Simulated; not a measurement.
A crystal relaxed with r2SCAN in a plane-wave code has space group Pmn2_1 (No. 31) and a = 6.283 Å, b = 5.411 Å, c = 4.926 Å.

| atom | site | x | y | z |
| --- | --- | --- | --- | --- |
| Xx | 4b | 0.2476 | 0.6678 | 0.0097 |
| Xx | 2a | 0.5000 | 0.1673 | 0.0101 |
| V | 2a | 0.0000 | 0.1698 | 0.0011 |
| O | 4b | 0.2247 | 0.3198 | 0.1109 |
| O | 2a | 0.0000 | 0.1726 | 0.6541 |
| O | 2a | 0.5000 | 0.1313 | 0.6093 |

With r2SCAN the valence top lies at Y and the conduction bottom at U, 4.45 eV higher; the smallest vertical gap, at U, is 4.52 eV. A second conduction valley, at R, lies only 18 meV higher, so their order isn't settled. PBE gives an indirect gap of 4.08 eV, from Y to U; the least direct gap is 4.15 eV at U. A second conduction valley, at R, lies only 20 meV higher, so their order isn't settled. Meshes: r2SCAN 4×6×6, PBE 4×6×6. r2SCAN's ε∞ is 3.1, 3.0 and 3.1 along x, y and z.

Q: Which element is Xx?
A. Na
B. Li
C. H
D. Rb

A: B. Xx is Li: a 16-atom cell of Li3VO4 (Pmn2_1) from a materials database. Li has 4 O at 1.94–1.97 Å; Li has 4 O at 1.97–1.98 Å; V has 4 O at 1.71–1.72 Å; O has 1 V at 1.72 Å and 3 Li at 1.95–1.98 Å; O has 1 V at 1.71 Å and 3 Li at 1.94–1.97 Å; O has 1 V at 1.71 Å and 3 Li at 1.96–1.98 Å.

No spin polarisation and no zero-point or thermal motion.

For a response run the program warns that the ground state's bands aren't all converged, so ε∞ carries an extra error.

Cost: 5 timed runs behind this (inputs of 16 atoms) took 6 to 60 s of wall time each (median 16 s), on one NVIDIA H100 GPU, with 2 threads of AMD EPYC 7R13 (Zen 3). Among them: PBE band structure, 6 s; r2SCAN single point, 6.9 s; PBE relaxation, 16 s; r2SCAN relaxation, 18 s. The times give a sense of scale, and aren't a controlled comparison. The hosts were shared, and the program was a development build.
